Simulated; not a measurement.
Wanted: the native input for a run.

| Item | Value |
| --- | --- |
| Task | band structure |
| Functional | LDA |
| Potentials or basis | built-in PAW |
| Cutoff | 420 eV (not typed: the program's choice for these potentials) |
| k mesh | 5 × 5 × 5 |
| Occupations | fermi-dirac, width 0.05 eV |
| Spin | no spin polarisation |
| Path | [["G", "L", "B1"], ["B", "Z", "G", "X"], ["Q", "F", "P1", "Z"], ["L", "P"]] |
| Points for each segment of the path | 14 |

The system is Zr2CN.

```
Zr N C
1.0
     1.64498    0.94973    5.37262
    -1.64498    0.94973    5.37262
     0.00000   -1.89946    5.37262
Zr N C
2 1 1
Direct
  0.25093 0.25093 0.25093
  0.74907 0.74907 0.74907
  0.50000 0.50000 0.50000
  0.00000 0.00000 0.00000
```

The cell comes from a database or a generator and needn't be the stable form of this composition.

These files were run (other wordings do the same):

input.yaml

```yaml
crystal:
  lattice:
    - [1.644982798, 0.9497312612, 5.3726182906]
    - [-1.644982798, 0.9497312612, 5.3726182906]
    - [0.0, -1.8994625224, 5.3726182906]
  atoms:
    - { symbol: Zr, position: [0.25093274, 0.25093274, 0.25093274] }
    - { symbol: Zr, position: [0.74906726, 0.74906726, 0.74906726] }
    - { symbol: "N", position: [0.5, 0.5, 0.5] }
    - { symbol: C, position: [0.0, 0.0, 0.0] }
hamiltonian:
  xc: lda
  pseudopotentials: { kind: paw }
kpoints:
  mp_grid: { grid: [5, 5, 5] }
  band_path:
    path:
      - [[0.0, 0.0, 0.0], [0.5, 0.0, 0.0], [0.5, 0.1874990153, -0.1874990153]]
      - [[0.8125009847, 0.5, 0.1874990153], [0.5, 0.5, 0.5], [0.0, 0.0, 0.0], [0.3437495077, 0.0, -0.3437495077]]
      - [[0.6562504923, 0.3437495077, 0.0], [0.5, 0.5, 0.0], [0.6562504923, 0.6562504923, 0.1874990153], [0.5, 0.5, 0.5]]
      - [[0.5, 0.0, 0.0], [0.8125009847, 0.3437495077, 0.3437495077]]
    npoints: 14
scf:
  occupations: { method: fermi_dirac, width: 0.05 }
  n_extra_bands: 10
output:
  forces: true
  stress: true
  eigenvalues: true
  fatbands: true
```

Potentials or basis: built-in PAW.

Command:

```bash
$ dft run input.yaml --threads 2 --pin off --max-ram 5632MiB --backend cpu --events-out ev --progress --plain --runs-dir out
```

Results of the run:

```yaml
Pressure: -10.4 GPa
Largest_force: 0.035 eV/Å
Band_gap_on_the_k_mesh: none (metal or under the smearing width)
```

Caveat: the k mesh is coarse (spacing up to 0.45 Å⁻¹), so the values aren't converged; the pressure holds a Pulay correction of +0.4 GPa for the finite cutoff; the PAW data sets come from PBE, with cores solved anew for the run's functional, which leaves a small shift of forces and pressure.

Run time: 5.6 s on 2 threads of AMD EPYC 7R43 64-Core Processor (Zen 3), with other jobs on the host, peak memory 0.38 GiB.
